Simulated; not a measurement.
**ScRu: how the free axis answers a strain**

ScRu, Pm-3m, a = 3.167 Å. The structure is a Materials Project entry; whether it is the stable form wasn't checked. The program: PBEsol, PAW, 420 eV, Γ-centred 14×14×14 mesh on 2 atoms, Gaussian smearing 0.10 eV; no spin polarisation. Series: biaxial strain in the a-b plane, c and atoms relaxed; x is the strain in per cent. y is the change of c in per cent of 3.167 Å.

```tsv
x (%)	y (%)
-6.0	?
-4.0	3.83
-2.0	1.76
0.0	0.00
2.0	-1.47
4.0	-2.80
6.0	-3.99
```

Question: Fit y = c1 x + c2 x² to the other rows, say what c1 measures, and predict the missing y.

Answer: Least squares on the rows shown. y = −0.8319 x + 0.02918 x². With no stress along c, c1 = −2C12/C11 = -0.832. At x = -6.0 the fit asked for gives 6.04 %. The run gave 6.70 %, so the fit is 0.66 % too low, 6.2 % of the span of the series, against an rms of 0.05 % on the fitted rows. The row lies outside the fitted range. With a term in x³ added, a fit to the same known rows predicts 6.33 %, which recovers part of the miss; the known rows don't hold the rest.

Wall times with 2 atoms in the input, where recorded: PBEsol single point, 3.5 s; PBEsol cell relaxation (6 runs), 30 to 36 s each. They ran on one thread (processor not recorded). This isn't a like-for-like benchmark. The program was a development build.
